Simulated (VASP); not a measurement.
# RbBr, self-consistent run: which settings are enough?

RbBr, I4mm (no. 107), 2 atoms in the cell. LDA, spin-orbit coupling; PAW potentials Rb_sv, Br (LDA set). VASP 6.6.1. The cell is changed on purpose: last atom moved by 0.08 Å along z, cell strained by +1.0% along z.

Wanted: energy within 10 meV/atom; forces within 0.05 eV/Å; stress within 1 GPa; levels at the zone centre within 0.05 eV.

Levels at the zone centre: counted from the valence top at that point.

POSCAR:
```
RbBr
1.0
    0.0000000000      3.4270000000      3.4612700000
    3.4270000000      0.0000000000      3.4612700000
    3.4270000000      3.4270000000      0.0000000000
Rb Br
1 1
Direct
    0.0000000000      0.0000000000      0.0000000000
    0.5116720200      0.5116720200      0.4883279800
```

The series start from Plane-wave cutoff (eV): 290; k-point mesh: 6 × 6 × 6; Precision mode (PREC): Accurate; Bands in all (NBANDS): 36; Delay and inner steps: defaults. Each series keeps the choices made before it, and each single choice may use up half of a tolerance.

## Plane-wave cutoff (eV)

| Plane-wave cutoff (eV) | Energy less reference (meV/atom) | Forces, largest deviation (eV/Å) | Stress, largest deviation (GPa) | Levels at the zone centre, largest deviation (eV) | SCF iterations | Time (s) |
|---|---|---|---|---|---|---|
| 220 | 3 | 0.001 | 0.5 | 0.004 | 13 | 46 |
| 250 | 1 | 0.000 | 0.2 | 0.003 | 13 | 78 |
| 290 | 0 | 0.000 | 0.1 | 0.001 | 13 | 87 |
| 330 | 0 | 0.000 | 0.0 | 0.001 | 13 | 87 |
| 400 | 0 | 0.000 | 0.0 | 0.000 | 13 | 97 |
| 500 | 0 | 0.000 | 0.0 | 0.000 | 13 | 147 |
| 550 (reference) | 0 | 0.000 | 0.0 | 0.000 | 13 | 198 |

Chosen: 220, the loosest value from which every tighter one stays within half of the tolerance.

## k-point mesh

| k-point mesh | Energy less reference (meV/atom) | Forces, largest deviation (eV/Å) | Stress, largest deviation (GPa) | Levels at the zone centre, largest deviation (eV) | SCF iterations | Time (s) |
|---|---|---|---|---|---|---|
| 2 × 2 × 2 | 39 | 0.013 | 0.4 | 0.049 | 13 | 5.4 |
| 3 × 3 × 3 | 1 | 0.001 | 0.0 | 0.004 | 13 | 10 |
| 4 × 4 × 4 | 0 | 0.000 | 0.0 | 0.000 | 13 | 19 |
| 5 × 5 × 5 | 0 | 0.000 | 0.0 | 0.000 | 13 | 31 |
| 6 × 6 × 6 | 0 | 0.000 | 0.0 | 0.000 | 13 | 46 |
| 7 × 7 × 7 | 0 | 0.000 | 0.0 | 0.000 | 13 | 64 |
| 9 × 9 × 9 (reference) | 0 | 0.000 | 0.0 | 0.000 | 13 | 136 |

Chosen: 3 × 3 × 3.

## Precision mode (PREC)

| Precision mode (PREC) | Energy less reference (meV/atom) | Forces, largest deviation (eV/Å) | Stress, largest deviation (GPa) | Levels at the zone centre, largest deviation (eV) | SCF iterations | Time (s) |
|---|---|---|---|---|---|---|
| SingleN | 2 | 0.003 | 0.0 | 0.000 | 13 | 6.3 |
| Normal | -1 | 0.001 | 0.0 | 0.000 | 13 | 6.5 |
| Accurate (reference) | 0 | 0.000 | 0.0 | 0.000 | 13 | 10 |

Chosen: SingleN.

## Bands in all (NBANDS)

| Bands in all (NBANDS) | Energy less reference (meV/atom) | Forces, largest deviation (eV/Å) | Stress, largest deviation (GPa) | Levels at the zone centre, largest deviation (eV) | SCF iterations | Time (s) |
|---|---|---|---|---|---|---|
| 18 | 0 | 0.000 | 0.0 | 0.000 | 13 | 3.6 |
| 20 | 0 | 0.000 | 0.0 | 0.000 | 12 | 3.6 |
| 24 | 0 | 0.000 | 0.0 | 0.000 | 12 | 4.1 |
| 28 | 0 | 0.000 | 0.0 | 0.000 | 13 | 5.0 |
| 36 | 0 | 0.000 | 0.0 | 0.000 | 13 | 6.3 |
| 56 (reference) | 0 | 0.000 | 0.0 | 0.000 | 13 | 9.1 |

Chosen: 18.

## Delay and inner steps

| Delay and inner steps | Energy less reference (meV/atom) | Forces, largest deviation (eV/Å) | Stress, largest deviation (GPa) | Levels at the zone centre, largest deviation (eV) | SCF iterations | Time (s) |
|---|---|---|---|---|---|---|
| defaults | 0 | 0.000 | 0.0 | 0.000 | 13 | 3.6 |
| NELMDL=-2 | 0 | 0.000 | 0.0 | 0.000 | 12 | 3.6 |
| NELMDL=-8 | 0 | 0.000 | 0.0 | 0.000 | 16 | 4.0 |
| NELMDL=-12 | 0 | 0.000 | 0.0 | 0.000 | 20 | 4.4 |
| NRMM=2 | 0 | 0.000 | 0.0 | 0.000 | 13 | 3.2 |
| NRMM=6 | 0 | 0.000 | 0.0 | 0.000 | 13 | 3.6 |
| WEIMIN=0.001 | 0 | 0.000 | 0.0 | 0.000 | 13 | 3.6 |

Chosen: defaults; no other choice that stays within half of the tolerance saves 30 % of the time.

## All choices together

| Input | Energy less reference (meV/atom) | Forces, largest deviation (eV/Å) | Stress, largest deviation (GPa) | Levels at the zone centre, largest deviation (eV) | Time (s) |
|---|---|---|---|---|---|
| the program's defaults (naive) | 2 | 0.001 | 0.5 | 0.001 | 6.0 |
| chosen settings | 7 | 0.003 | 0.5 | 0.001 | 3.6 |
| reference settings throughout | 0 | 0.000 | 0.0 | 0.000 | 1014 |

The tolerance is met.

The naive input against the chosen one: 4 × 4 × 4 k points instead of 3 × 3 × 3; ISMEAR left to the program instead of 0; SIGMA left to the program instead of 0.03; PREC left to the program instead of SingleN; LASPH left to the program instead of yes; LREAL left to the program instead of no; ALGO left to the program instead of Normal; EDIFF left to the program instead of 1e-6; NELM left to the program instead of 200.

Values of the reference run: Forces: 0, 0, 0.06897, 0, 0, -0.06897 eV/Å; Stress: -1.226, 0, 0, 0, -1.226, 0, 0, 0, -1.362 GPa; Levels at the zone centre: -0.0074, -0.0074, 0, 0, 3.77, 3.77 eV from the valence top at Gamma.

## The input

INCAR:
```
GGA = CA
LSORBIT = True
MAGMOM = 0 0 0 0 0 0
LORBIT = 11
ISMEAR = 0
SIGMA = 0.03
LWAVE = False
LCHARG = False
ISIF = 2
PREC = SingleN
LASPH = True
LREAL = False
ALGO = Normal
EDIFF = 1E-6
NELM = 200
GGA_COMPAT = False
ENCUT = 220
EFERMI = MIDGAP
NBANDS = 18
```

KPOINTS:
```
Automatic mesh
0
Gamma
  3 3 3
  0 0 0
```

Commands:
```
cat potpaw_LDA.64/Rb_sv/POTCAR potpaw_LDA.64/Br/POTCAR > POTCAR
mpirun -np 1 vasp_ncl > vasp.out
```

The naive input happens to agree within the tolerance here, in 6.0 s.

The chosen input took VASP 6.6.1 3.6 s on 1 core (AMD EPYC 9R45 (Zen 5)), a shared host.
